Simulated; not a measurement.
The system is Co3Mo.

```
Mo Co
1.0
     5.12450    0.00000    0.00000
    -2.56225    4.43795    0.00000
     0.00000    0.00000    4.11250
Mo Co
2 6
Direct
  0.66667 0.33333 0.75000
  0.33333 0.66667 0.25000
  0.67460 0.83730 0.75000
  0.83730 0.16270 0.25000
  0.16270 0.32540 0.75000
  0.32540 0.16270 0.25000
  0.16270 0.83730 0.75000
  0.83730 0.67460 0.25000
```

Base run:

| Property | Result |
| --- | --- |
| Program | unnamed code |
| Functional | PBEsol |
| Potentials or basis | built-in PAW |
| Cutoff | 420 eV (not typed: the program's choice for these potentials) |
| k mesh | 6 × 6 × 7 |
| Occupations | fermi-dirac, width 0.05 eV |
| Spin | no spin polarisation |

Its results: band gap on the k mesh none (metal or under the smearing width); pressure -14.4 GPa; largest force 0.114 eV/Å.

Problem. The run is repeated on the same cell with these changes: spin from no spin polarisation to collinear spin, ferrimagnetic start. What comes out?

Solution. Band gap on the k mesh none (metal or under the smearing width); pressure -13.8 GPa; net moment 1.87 μB per cell; site moments Mo -0.16; Co +0.40 μB; largest force 0.073 eV/Å.

Caveats: the PAW data sets come from PBE, with cores solved anew for the run's functional, which leaves a small shift of forces and pressure; the starting moments weren't kept (some runs).

Run times: of two timed runs behind this (PBEsol single point; inputs of 8 atoms), the shorter took 4 s of wall time and the longer 33 s, on 4 threads of Arm Neoverse V2. Launch command: `dft run input.yaml --threads 4 --pin off --max-ram 11264MiB --backend cpu --events-out ev --progress --plain --runs-dir out`. The hosts were shared, and the program was a development build.
